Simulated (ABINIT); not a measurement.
# BaBrF (P4/nmm) in ABINIT: further runs

One crystal, BaBrF, is run at these levels: LDA, r2SCAN; tasks: band structure.

Everything below comes from runs of ABINIT 10.8.3 (patched build). Logs are shortened: lines on timing, memory, paths and dates and some standing lists are left out, and cuts for length are marked. The log counts tension as positive stress, the text compression.

## (1) Starting point

It takes space group P4/nmm (No. 129, tetragonal). The conventional cell has a = 4.508 Å, b = 4.508 Å, c = 7.441 Å, α = 90.00°, β = 90.00°, γ = 90.00°. Ba (site symmetry 4mm) has 4 F at 2.67 Å as nearest neighbours. Around Br (site symmetry 4mm) lie 5 Ba at 3.40 to 3.41 Å and 4 F at 3.45 Å and 4 Br at 3.89 Å. Around F (site symmetry -4m2) lie 4 Ba at 2.67 Å.

## (2) Band structure, LDA

run.abi

```
# Datasets: ground state, then fixed potential
ndtset 2

# Pseudopotentials
pp_dirpath "./"
pseudos "Ba.LDA_PW-JTH.xml, Br.LDA_PW-JTH.xml, F.LDA_PW-JTH.xml"

# Structure
acell 3*1.0 Angstrom
rprim
     4.5080000000     0.0000000000     0.0000000000
     0.0000000000     4.5080000000     0.0000000000
     0.0000000000     0.0000000000     7.4410000000
ntypat 3
znucl 56 35 9
natom 6
typat 1 1 2 2 3 3
xred
     0.0000000000     0.5000000000     0.8089000000
     0.5000000000     0.0000000000     0.1911000000
     0.0000000000     0.5000000000     0.3503000000
     0.5000000000     0.0000000000     0.6497000000
     0.5000000000     0.5000000000     0.0000000000
     0.0000000000     0.0000000000     0.0000000000

# Plane-wave basis
ecut 625.861884 eV
pawecutdg 45.0

# Exchange and correlation
ixc 7

# Bands and occupations
occopt 3
tsmear 0.05 eV

# SCF cycle
nstep 100

# Output
iomode 3
prtwf 0
prteig 0
prtebands 0
enunit 1
prtden1 1

# Dataset 1
kptopt1 1
ngkpt1 6 6 4
nshiftk1 1
shiftk1 0.0 0.0 0.0
nband1 29
tolvrs1 1.0e-9

# Dataset 2: bands along G-X-M-G-Z-R-A-Z
iscf2 -2
getden2 1
nband2 35
nbdbuf2 4
tolwfr2 1.0e-11
kptopt2 -7
ndivsm2 6
prteig2 1
kptbounds2
     0.0000000000     0.0000000000     0.0000000000
     0.0000000000     0.5000000000     0.0000000000
     0.5000000000     0.5000000000     0.0000000000
     0.0000000000     0.0000000000     0.0000000000
     0.0000000000     0.0000000000     0.5000000000
     0.0000000000     0.5000000000     0.5000000000
     0.5000000000     0.5000000000     0.5000000000
     0.0000000000     0.0000000000     0.5000000000
```

Potentials or basis: JTH PAW LDA v2.0.

Started as:

```bash
mpirun --bind-to none -np 4 abinit run.abi > log 2>&1
```

run.abo:

```text
.Version 10.8.3 of ABINIT
 DATASET    1 : space group P4/n m m (#129); Bravais tP (primitive tetrag.)
================================================================================
 Values of the parameters that define the memory need for DATASET  1.
     intxc =       0    ionmov =       0      iscf =      17    lmnmax =      18
     lnmax =       6     mgfft =      64  mpssoang =       3    mqgrid =    4247
     natom =       6  nloc_mem =       2    nspden =       1   nspinor =       1
    nsppol =       1      nsym =      16    n1xccc =       1    ntypat =       3
    occopt =       3   xclevel =       1
       mpw =        5400          nfft =      102400          nkpt =          30
Pmy_natom=         2
 PAW method is used; the additional fine FFT grid is defined by:
   mgfftf=        90    nfftf =    262440
================================================================================
================================================================================

 DATASET    2 : space group P4/n m m (#129); Bravais tP (primitive tetrag.)
================================================================================
 Values of the parameters that define the memory need for DATASET  2.
     intxc =       0    ionmov =       0      iscf =      -2    lmnmax =      18
     lnmax =       6     mgfft =      64  mpssoang =       3    mqgrid =    4247
     natom =       6  nloc_mem =       2    nspden =       1   nspinor =       1
    nsppol =       1      nsym =      16    n1xccc =       1    ntypat =       3
    occopt =       3   xclevel =       1
       mpw =        5404          nfft =      102400          nkpt =          75
Pmy_natom=         2
 PAW method is used; the additional fine FFT grid is defined by:
   mgfftf=        90    nfftf =    262440
================================================================================
================================================================================

--------------------------------------------------------------------------------
------------- Echo of variables that govern the present computation ------------
--------------------------------------------------------------------------------
 -outvars: echo values of preprocessed input variables --------
            acell      1.8897261259E+00  1.8897261259E+00  1.8897261259E+00 Bohr
              amu      1.37327000E+02  7.99040000E+01  1.89984032E+01
             ecut      2.30000000E+01 Hartree
           enunit           1
           getden1          0
           getden2          1
             iscf1         17
             iscf2         -2
                       outvar_i_n : Printing only first  50 k-points.
              ixc           7
           jdtset        1    2
                       outvar_i_n : Printing only first  50 k-points.
           kptopt1          1
           kptopt2         -7
         kptrlatt        6    0    0      0    6    0      0    0    4
          kptrlen1     5.11133123E+01
          kptrlen2     3.00000000E+01
            natom           6
            nband1         29
            nband2         35
           nbdbuf1          0
           nbdbuf2          4
           ndtset           2
           ndivsm1          0
           ndivsm2          6
            ngfft          40      40      64
          ngfftdg          54      54      90
             nkpt1         30
             nkpt2         75
            nstep         100
             nsym          16
           ntypat           3
           occopt           3
        pawecutdg      4.50000000E+01 Hartree
        prtebands           0
           prteig1          0
           prteig2          1
            prtwf           0
            rprim      4.5080000000E+00  0.0000000000E+00  0.0000000000E+00
                       0.0000000000E+00  4.5080000000E+00  0.0000000000E+00
                       0.0000000000E+00  0.0000000000E+00  7.4410000000E+00
           shiftk1     0.00000000E+00  0.00000000E+00  0.00000000E+00
           shiftk2     5.00000000E-01  5.00000000E-01  5.00000000E-01
          spgroup         129
           tolvrs1     1.00000000E-09
           tolvrs2     0.00000000E+00
           tolwfr1     0.00000000E+00
           tolwfr2     1.00000000E-11
           tsmear      1.83746611E-03 Hartree
[... 1203 lines left out ...]
 -1.3728E-01 -1.2998E-01 -1.2687E-01 -1.2687E-01 -1.1031E-01 -1.1031E-01
 -6.0897E-02 -4.6560E-02 -4.6560E-02 -4.2457E-02 -2.2341E-02 -2.2341E-02
  1.7291E-01  1.7934E-01  2.0196E-01  2.1697E-01  2.2321E-01  2.4030E-01
  2.5196E-01  2.6914E-01  2.7949E-01  2.7950E-01  2.9015E-01

--- !ResultsGS
iteration_state: {dtset: 2, }
comment   : Summary of ground state results
lattice_vectors:
- [  8.5188854,   0.0000000,   0.0000000, ]
- [  0.0000000,   8.5188854,   0.0000000, ]
- [  0.0000000,   0.0000000,  14.0614521, ]
lattice_lengths: [   8.51889,    8.51889,   14.06145, ]
lattice_angles: [ 90.000,  90.000,  90.000, ] # degrees, (23, 13, 12)
lattice_volume:   1.0204594E+03
convergence: {deltae:  0.000E+00, res2:  0.000E+00, residm:  9.999E-12, diffor:  0.000E+00, }
etotal    :  -1.28626318E+02
entropy   :   0.00000000E+00
fermie    :   8.15067822E-02
cartesian_stress_tensor: null
pressure_GPa: null
xred      :
- [  0.0000E+00,   5.0000E-01,   8.0890E-01, Ba]
- [  5.0000E-01,   0.0000E+00,   1.9110E-01, Ba]
- [  0.0000E+00,   5.0000E-01,   3.5030E-01, Br]
- [  5.0000E-01,   0.0000E+00,   6.4970E-01, Br]
- [  5.0000E-01,   5.0000E-01,   0.0000E+00,  F]
- [  0.0000E+00,   0.0000E+00,   0.0000E+00,  F]
cartesian_forces: null
force_length_stats: {min: null, max: null, mean: null, }
...

 Integrated electronic density in atomic spheres:
 ------------------------------------------------
 Atom  Sphere_radius  Integrated_density
    1        2.31519          6.48266973
    2        2.31519          6.48266973
    3        2.20919          4.95453038
    4        2.20919          4.95453038
    5        1.40289          5.62439187
    6        1.40289          5.62439187

================================================================================

 ----iterations are completed or convergence reached----

 Mean square residual over all n,k,spin=   45.043E-13; max=  99.994E-13
 reduced coordinates (array xred) for    6 atoms
       0.000000000000      0.500000000000      0.808900000000
       0.500000000000      0.000000000000      0.191100000000
       0.000000000000      0.500000000000      0.350300000000
       0.500000000000      0.000000000000      0.649700000000
       0.500000000000      0.500000000000      0.000000000000
       0.000000000000      0.000000000000      0.000000000000

 cartesian coordinates (angstrom) at end:
    1      0.00000000000000     2.25400000000000     6.01902490000000
    2      2.25400000000000     0.00000000000000     1.42197510000000
    3      0.00000000000000     2.25400000000000     2.60658230000000
    4      2.25400000000000     0.00000000000000     4.83441770000000
    5      2.25400000000000     2.25400000000000     0.00000000000000
    6      0.00000000000000     0.00000000000000     0.00000000000000
 length scales=  1.889726125908  1.889726125908  1.889726125908 bohr
              =  1.000000000000  1.000000000000  1.000000000000 angstroms
 Eigenvalues (   eV  ) for nkpt=  75  k points:
 kpt#   1, nband= 35, wtk=  1.00000, kpt=  0.0000  0.0000  0.0000 (reduced coord)
 -25.70588  -25.54312  -21.23969  -21.21327  -13.41131  -13.03953  -10.91883  -10.91883
 -10.63437  -10.62872  -10.62872  -10.49685   -3.66488   -3.53385   -3.46693   -3.46693
  -2.96024   -2.96024   -1.81326   -1.36487   -1.36487   -0.60495   -0.54765   -0.54765
   4.09287    4.45883    5.33614    5.74685    5.77103    6.46147    6.80745    7.23287
   7.52021    7.52038    7.93103
 kpt#   2, nband= 35, wtk=  1.00000, kpt=  0.0000  0.0500  0.0000 (reduced coord)
 -25.70394  -25.54310  -21.24123  -21.21528  -13.41059  -13.04494  -10.91594  -10.91144
 -10.63643  -10.62925  -10.62650  -10.50203   -3.66166   -3.53121   -3.46460   -3.46445
  -2.96608   -2.95711   -1.80253   -1.37623   -1.36711   -0.60674   -0.58250   -0.56072
   4.13713    4.51677    5.34012    5.77561    5.79276    6.42700    6.73855    7.02828
   7.60758    7.72289    7.87827
 kpt#   3, nband= 35, wtk=  1.00000, kpt=  0.0000  0.1000  0.0000 (reduced coord)
 -25.69821  -25.54311  -21.24569  -21.22112  -13.40831  -13.06049  -10.90741  -10.89100
 -10.64163  -10.63092  -10.62059  -10.51657   -3.65212   -3.52328   -3.45777   -3.45698
  -2.98318   -2.94877   -1.77247   -1.40787   -1.37313   -0.67823   -0.61269   -0.59862
   4.26758    4.68114    5.35091    5.84561    5.85987    6.34526    6.59688    6.72444
[... 419 lines left out ...]
   4.85436    5.01818    5.56927    5.87819    6.06158    6.56084    6.92693    7.27651
   7.51280    7.52226    7.82236
 kpt#  74, nband= 35, wtk=  1.00000, kpt=  0.0357  0.0357  0.5000 (reduced coord)
 -25.70102  -25.54610  -21.24114  -21.21531  -13.44909  -13.02255  -10.90323  -10.90051
 -10.64560  -10.64399  -10.60403  -10.46974   -3.72582   -3.53453   -3.45406   -3.44844
  -3.00704   -2.99696   -1.66449   -1.37181   -1.27838   -1.05350   -0.62758   -0.61355
   4.74292    4.91504    5.51596    5.90254    6.06081    6.54432    6.87350    7.30933
   7.58470    7.65888    7.74902
 kpt#  75, nband= 35, wtk=  1.00000, kpt=  0.0000  0.0000  0.5000 (reduced coord)
 -25.70297  -25.54617  -21.23957  -21.21326  -13.44918  -13.01780  -10.90705  -10.90705
 -10.64186  -10.64186  -10.60946  -10.46465   -3.73547   -3.53690   -3.45241   -3.45241
  -3.00162   -3.00162   -1.65709   -1.26697   -1.26697   -1.15530   -0.60793   -0.60793
   4.70524    4.88022    5.49562    5.90407    6.07385    6.53893    6.85610    7.32355
   7.60538    7.60552    7.89535

== END DATASET(S) ==============================================================
================================================================================

 -outvars: echo values of variables after computation  --------
            acell      1.8897261259E+00  1.8897261259E+00  1.8897261259E+00 Bohr
           etotal1    -1.2862631824E+02
            fcart1     7.4081138125E-31  7.4081138125E-31  2.1925831506E-03
                      -7.4081138125E-31 -7.4081138125E-31 -2.1925831506E-03
                      -0.0000000000E+00 -0.0000000000E+00 -4.8598944089E-04
                      -0.0000000000E+00 -0.0000000000E+00  4.8598944089E-04
                      -0.0000000000E+00 -0.0000000000E+00  7.2280144832E-20
                      -0.0000000000E+00 -0.0000000000E+00  7.2280144832E-20
            rprim      4.5080000000E+00  0.0000000000E+00  0.0000000000E+00
                       0.0000000000E+00  4.5080000000E+00  0.0000000000E+00
                       0.0000000000E+00  0.0000000000E+00  7.4410000000E+00
           strten1     9.9204021659E-05  9.9204021659E-05  9.3378147850E-05
                       0.0000000000E+00  0.0000000000E+00  0.0000000000E+00
           xangst      0.0000000000E+00  2.2540000000E+00  6.0190249000E+00
                       2.2540000000E+00  0.0000000000E+00  1.4219751000E+00
                       0.0000000000E+00  2.2540000000E+00  2.6065823000E+00
                       2.2540000000E+00  0.0000000000E+00  4.8344177000E+00
                       2.2540000000E+00  2.2540000000E+00  0.0000000000E+00
                       0.0000000000E+00  0.0000000000E+00  0.0000000000E+00
             xred      0.0000000000E+00  5.0000000000E-01  8.0890000000E-01
                       5.0000000000E-01  0.0000000000E+00  1.9110000000E-01
                       0.0000000000E+00  5.0000000000E-01  3.5030000000E-01
                       5.0000000000E-01  0.0000000000E+00  6.4970000000E-01
                       5.0000000000E-01  5.0000000000E-01  0.0000000000E+00
                       0.0000000000E+00  0.0000000000E+00  0.0000000000E+00
 Calculation completed.
```

Wall time 2.1 min (4 MPI ranks of Arm Neoverse V2, shared host); peak memory 0.68 GiB.

What came out:

```
Free energy                                           : -3500.1004 eV
Pressure                                              : -2.9 GPa
Largest force                                         : 0.113 eV/Å
Band gap on the k mesh                                : 4.64 eV, direct
Band gap along the path                               : 4.64 eV, direct
Valence electrons inside the program's atomic spheres : Ba 6.48; Br 4.95; F 5.62
```

Forces in eV/Å, atoms in the order of the input:
```
Ba   0.000  0.000  0.113
Ba   0.000  0.000 -0.113
Br   0.000  0.000 -0.025
Br   0.000  0.000  0.025
F    0.000  0.000  0.000
F    0.000  0.000  0.000
```

Levels at the corners of the path, in eV from the valence-band top:
```
point  band 22  band 23  band 24  band 25  band 26  band 27
    Γ    -0.06     0.00     0.00     4.64     5.01     5.88
    X    -0.69    -0.34    -0.34     5.68     5.68     6.17
    M    -0.69    -0.33    -0.33     6.05     6.05     6.64
    Γ    -0.06     0.00     0.00     4.64     5.01     5.88
    Z    -0.61    -0.06    -0.06     5.25     5.43     6.04
    R    -0.65    -0.31    -0.31     5.92     5.92     6.96
    A    -0.64    -0.33    -0.33     6.73     6.73     6.94
    Z    -0.61    -0.06    -0.06     5.25     5.43     6.04
```

Caveat: this set's barium file shifts pressures by 1.5 GPa and gaps by 0.1 eV against other sets; spin-orbit coupling is left out, which moves the levels of the heavy elements.

## (3) Band structure, r2SCAN

Edit run.abi of step 2 so:

```diff
@@ -5,3 +5,3 @@
 pp_dirpath "./"
-pseudos "Ba.LDA_PW-JTH.xml, Br.LDA_PW-JTH.xml, F.LDA_PW-JTH.xml"
+pseudos "Ba.GGA_PBE-JTH.xml, Br.GGA_PBE-JTH.xml, F.GGA_PBE-JTH.xml"
 
@@ -26,7 +26,9 @@
 # Plane-wave basis
-ecut 625.861884 eV
-pawecutdg 45.0
+ecut 761.918815 eV
+pawecutdg 50.0
 
 # Exchange and correlation
-ixc 7
+ixc -497498
+usekden 1
+pawxcdev 0
 
@@ -46,2 +48,3 @@
 prtden1 1
+prtkden1 1
 
@@ -49,3 +52,3 @@
 kptopt1 1
-ngkpt1 6 6 4
+ngkpt1 5 5 3
 nshiftk1 1
@@ -53,3 +56,3 @@
 nband1 29
-tolvrs1 1.0e-9
+tolvrs1 1.0e-7
 
@@ -58,2 +61,3 @@
 getden2 1
+getkden2 1
 nband2 35
```

Potentials or basis: JTH PAW PBE v2.0.

Started as:

```bash
mpirun --bind-to none -np 4 abinit run.abi > log 2>&1
```

It took 6.4 min on 4 MPI ranks of Arm Neoverse V2, shared host; peak memory 1.1 GiB.

It converged, with:

```yaml
Free_energy: -1502.1792 eV
Pressure: 0.8 GPa
Largest_force: 0.074 eV/Å
Band_gap_on_the_k_mesh: 5.40 eV, direct
Band_gap_along_the_path: 5.40 eV, direct
Valence_electrons_inside_the_program's_atomic_spheres: Ba 6.48; Br 5.01; F 5.69
```

Forces on the atoms (eV/Å):
```
Ba   0.000  0.000 -0.074
Ba   0.000  0.000  0.074
Br   0.000  0.000 -0.009
Br   0.000  0.000  0.009
F    0.000  0.000  0.000
F    0.000  0.000  0.000
```

Stress tensor (GPa, compression positive):
```
0.90 0.00 0.00
0.00 0.90 0.00
0.00 0.00 0.75
```

Levels at the corners of the path, in eV from the valence-band top:
```tsv
point	band 22	band 23	band 24	band 25	band 26	band 27
Γ	-0.04	0.00	0.00	5.40	6.22	6.69
X	-0.67	-0.32	-0.32	6.50	6.50	6.98
M	-0.66	-0.31	-0.31	6.92	6.92	7.46
Γ	-0.04	0.00	0.00	5.40	6.22	6.69
Z	-0.53	-0.06	-0.06	6.04	6.15	7.14
R	-0.64	-0.29	-0.29	6.74	6.74	7.77
A	-0.62	-0.31	-0.31	7.55	7.55	7.84
Z	-0.53	-0.06	-0.06	6.04	6.15	7.14
```

Caveat: this set's barium file shifts pressures by 1.5 GPa and gaps by 0.1 eV against other sets; totals of a meta-GGA on PAW files have another zero than those of a GGA; the PAW data sets were made with another functional, which shifts forces and pressure a little; spin-orbit coupling is left out, which moves the levels of the heavy elements.
